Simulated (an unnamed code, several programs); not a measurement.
CaYAlO4 (I4mm) from a database of computed structures, relaxed with r2SCAN in the unnamed code (plane waves, PAW): space group I4mm (No. 107), tetragonal; conventional cell a = 3.639 Å, c = 11.801 Å, 11.16 Å³ an atom. Around Ca lie 9 O at 2.23–2.59 Å; around Y lie 9 O at 2.23–2.59 Å; around Al lie 6 O at 1.82–2.04 Å; around O lie 1 Al at 2.04 Å and 1 Ca at 2.23 Å and 4 Y at 2.59 Å; around O lie 1 Al at 1.94 Å and 1 Y at 2.23 Å and 4 Ca at 2.59 Å; around O lie 2 Al at 1.82 Å and 2 Y at 2.43 Å and 2 Ca at 2.53 Å. The cell was then scaled with its shape and fractional coordinates held, which makes it stiffer than a relaxed compression. Calculated for a static, non-magnetic cell.

```
V (Å³/atom)  E (meV/atom)
     10.492         25.58
     10.827          6.07
     11.162          0.00
     11.832         20.73
```

Problem. Pass a cubic E = c₀ + c₁u + c₂u² + c₃u³, with u = V − 11.078 Å³, through these points.

Solution. c₀ = 0.36, c₁ = -8.753, c₂ = 53.662, c₃ = -8.2568 (meV and Å³).

Problem. Where is the minimum, and what bulk modulus follows?

Solution. dE/du = 0 at u = +0.083, so V₀ = 11.16 Å³. B = V₀ d²E/dV² = 11.16 × (2c₂ + 6c₃u) = 11.16 × 103.205 = 1152 meV/Å³, and 1 meV/Å³ is 0.16022 GPa: 185 GPa. A third-order Birch-Murnaghan fit to all five points gives 11.16 Å³ and 183 GPa.

Problem. Predict the energy and the pressure at the withheld volume, 11.497 Å³.

Solution. With u = +0.419: E ≈ 5.51 meV and P = −dE/dV ≈ -5.11 GPa. The run gives 5.43 meV and, from its stress, -5.08 GPa.

Cost: 5 of the runs behind this (r2SCAN single point; inputs of 7 atoms) took 14 to 15 s of wall time each (median 15 s), on 2 threads of Arm Neoverse V2. Launch command: `dft run input.yaml --threads 2 --pin off --max-ram 3686MiB --backend cpu --events-out ev --progress --plain --runs-dir out`. The hosts were shared, so the times are rough. The unnamed code was a development build.
